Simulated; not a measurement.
The system is LaMg.

```
La Mg
1.0
     3.96500    0.00000    0.00000
     0.00000    3.96500    0.00000
     0.00000    0.00000    3.96500
La Mg
1 1
Direct
  0.50000 0.50000 0.50000
  0.00000 0.00000 0.00000
```

- Program: an electronic-structure code
- Task: single point
- Functional: PBE
- Potentials or basis: built-in PAW
- Cutoff: 420 eV (not typed: the program's choice for these potentials)
- k mesh: 7 × 7 × 7
- Occupations: fermi-dirac, width 0.05 eV
- Spin: no spin polarisation

On this cell: pressure 0.2 GPa; largest force zero by symmetry; band gap on the k mesh none (metal or under the smearing width).

The same run follows on a disturbed copy (atoms moved at random, drawn with an rms of 0.05 Å):

```xyz
2
Lattice="3.9650 0.0000 0.0000 0.0000 3.9650 0.0000 0.0000 0.0000 3.9650" Properties=species:S:1:pos:R:3 pbc="T T T"
La    2.0215    1.9338    2.0333
Mg    0.0084    0.0038    0.0587
```

Problem. What changes?

Solution. The energy (extrapolated to zero smearing) moves by +2.8 meV/atom; pressure 0.3 GPa; largest force 0.179 eV/Å; band gap on the k mesh none (metal or under the smearing width).

Forces on the atoms (eV/Å):
```
La  -0.090  0.153  0.023
Mg   0.090 -0.153 -0.023
```

Cost: of two timed runs behind this (PBE single point; inputs of 2 atoms), the shorter took 0.82 s of wall time and the longer 11 s, on 2 threads of Arm Neoverse V1. Launch command: `dft run input.yaml --threads 2 --pin off --max-ram 5120MiB --backend cpu --events-out ev --progress --plain --runs-dir out`. The hosts were shared with other jobs. The program was a development build.
